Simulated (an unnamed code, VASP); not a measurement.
Given: the input of a run of the unnamed code on Nb2N.

Contents of input.yaml:

```yaml
crystal:
  lattice:
    - [3.2193459793, 0.0, 0.0]
    - [-1.6096729896, 2.7880354016, 0.0]
    - [0.0, 0.0, 4.9519464574]
  atoms:
    - { symbol: Nb, position: [0.3333333333, 0.6666666667, 0.74758] }
    - { symbol: Nb, position: [0.6666666667, 0.3333333333, 0.25242] }
    - { symbol: "N", position: [0.0, 0.0, 0.5] }
hamiltonian:
  xc: pbe
  pseudopotentials: { kind: paw }
kpoints:
  mp_grid: { grid: [10, 10, 6] }
scf:
  occupations: { method: fermi_dirac, width: 0.05 }
output:
  forces: true
  stress: true
  eigenvalues: true
```

Potentials or basis: unnamed-code PAW.

Command:

```sh
$ dft run input.yaml --threads 2 --pin off --max-ram 5120MiB --backend cpu --events-out ev --progress --plain --runs-dir out
```

Question: Set up the same calculation for VASP 6.6.1. Potentials there: VASP PAW PBE potentials, release 64 (Nb_sv, N).

Answer: As run (the cutoff follows the program's own potentials):

INCAR

```
PREC = Accurate ; ENCUT = 520
EDIFF = 1E-7 ; ISMEAR = -1
SIGMA = 0.05 ; LREAL = F
LASPH = T ; NELM = 100
ALGO = Normal ; ISIF = 2
LWAVE = F ; LCHARG = F
GGA = PE ; NBANDS = 22
```

Contents of KPOINTS:

```
regular mesh
0
Gamma
  10 10 6
```

The input POSCAR:

```
Nb2N
1.0
    3.2193459793      0.0000000000      0.0000000000
   -1.6096729896      2.7880354016      0.0000000000
    0.0000000000      0.0000000000      4.9519464574
Nb N
2 1
Direct
    0.3333333333      0.6666666667      0.7475800000
    0.6666666667      0.3333333333      0.2524200000
    0.0000000000      0.0000000000      0.5000000000
```

Potentials or basis: VASP PAW PBE potentials, release 64 (Nb_sv, N).

Run with:

```console
$ cat potpaw_PBE.64/Nb_sv/POTCAR potpaw_PBE.64/N/POTCAR > POTCAR
$ mpirun -np 1 vasp_std > vasp.out
```

Both were run:

|  | VASP | unnamed code | unnamed code less VASP |
| --- | --- | --- | --- |
| gap on the k mesh at the Fermi level (eV) | none | none | - |
| pressure (GPa) | -16.0 | -15.6 | +0.38 |
| largest component of the traceless stress (GPa) | 0.48 | 0.47 | -0.013 |
| rms of the force components (eV/Å) | 0.290 | 0.288 | -0.0022 |

Atom by atom the forces differ by 0.002 eV/Å (rms over components). A gap of «none» marks a metal or a gap that the smearing closes. With one functional, cell and mesh, what is left measures potentials, basis and numerics.

Cost of the runs:

|  | unnamed code | VASP |
| --- | --- | --- |
| wall time | 1.7 s | not given |
| run on | 2 threads | 1 core |
| processor | Intel Xeon at 2.7 GHz | Intel Xeon 6975P-C (Granite Rapids) |
| launch command | `dft run input.yaml --threads 2 --pin off --max-ram 5120MiB --backend cpu --events-out ev --progress --plain --runs-dir out` | `mpirun -np 1 vasp_std > vasp.out` |

Each time is that of a single run on a host shared with other jobs, which can slow it. A time includes anything else that the run computed. The unnamed code was a development build.
